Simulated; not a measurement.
Calculated O-17 NMR of the central transition for Zn8B3H3O14

Cell: a computed structure from the Materials Project (it need not be an observed phase), taken as it stands.

Space group R32:H (No. 155); a = 8.2388, c = 17.8756 Å, γ = 120.00°.

| site | Wyckoff | site symmetry | x | y | z |
| --- | --- | --- | --- | --- | --- |
| Zn1 | 6c | 3. | 0.0000 | 0.0000 | 0.4082 |
| Zn2 | 18f | 1 | 0.7694 | 0.9773 | 0.7479 |
| B | 9e | .2 | 0.2981 | 0.0000 | 0.5000 |
| H | 9d | .2 | 0.6667 | 0.1936 | 0.3333 |
| O15 | 9d | .2 | 0.4098 | 0.3333 | 0.3333 |
| O16 | 6c | 3. | 0.0000 | 0.0000 | 0.7035 |
| O18 | 18f | 1 | 0.9028 | 0.1664 | 0.5550 |
| O20 | 9e | .2 | 0.5323 | 0.5323 | 0.5000 |

One atom of each set is listed; the run and its k-mesh use a cell of 28 atoms with edges of 7.62, 7.62, 7.62 Å.

All values are calculated (DFT, PBE, plane waves and PAW, scalar-relativistic, 420 eV cutoff, Γ-centred 3×3×3 k-points, Fermi–Dirac smearing 0.02 eV), not measured.

O-17 has I = 5/2 and Q = -25.58 mb (Pyykkö 2018); at 11.7 T its Larmor frequency is ν₀ = 67.6 MHz. Only the quadrupole interaction is simulated: positions count from each site's isotropic chemical shift, and J coupling is left out, as are shift anisotropy and dipolar coupling, which fast spinning averages.

Simulated pattern of one O site (fast magic-angle spinning, Gaussian broadening 0.3 kHz):

```csv
offset (kHz),height
-5.578,0
-5.396,3
-5.215,7
-5.033,9
-4.851,10
-4.669,10
-4.488,10
-4.306,11
-4.124,17
-3.942,30
-3.761,38
-3.579,43
-3.397,48
-3.215,61
-3.034,89
-2.852,100
-2.670,85
-2.488,76
-2.307,73
-2.125,73
-1.943,76
-1.761,85
-1.580,100
-1.398,100
-1.216,82
-1.034,69
-0.852,62
-0.671,57
-0.489,51
-0.307,33
-0.125,9
0.056,1
```

Q: Which |C_Q| and η does the pattern imply?

A: The pattern spans 5.07 kHz before broadening and its centre of gravity is at -2.19 kHz, which fixes P_Q; the places of the horns and steps fix η. That gives P_Q = 4.96 MHz, |C_Q| = 4.83 MHz and η = 0.41, the values that the calculation gives site O18 (1 B at 1.38 Å, 2 Zn at 2.00–2.01 Å; also 2 Zn at 3.16–3.24 Å). The other sites have |C_Q| = 8.52, 1.07, 3.41 MHz. The sign of C_Q can't be read from the pattern.

The run took 24 s of wall time (24 s of CPU time) and 0.83 GiB at its peak, on 1 thread of Intel Xeon 6975P-C (Granite Rapids) (x86_64; 16 cores open to the job, memory cap 2.5 GiB, no GPU), a shared host with a load of 0.3 a core.
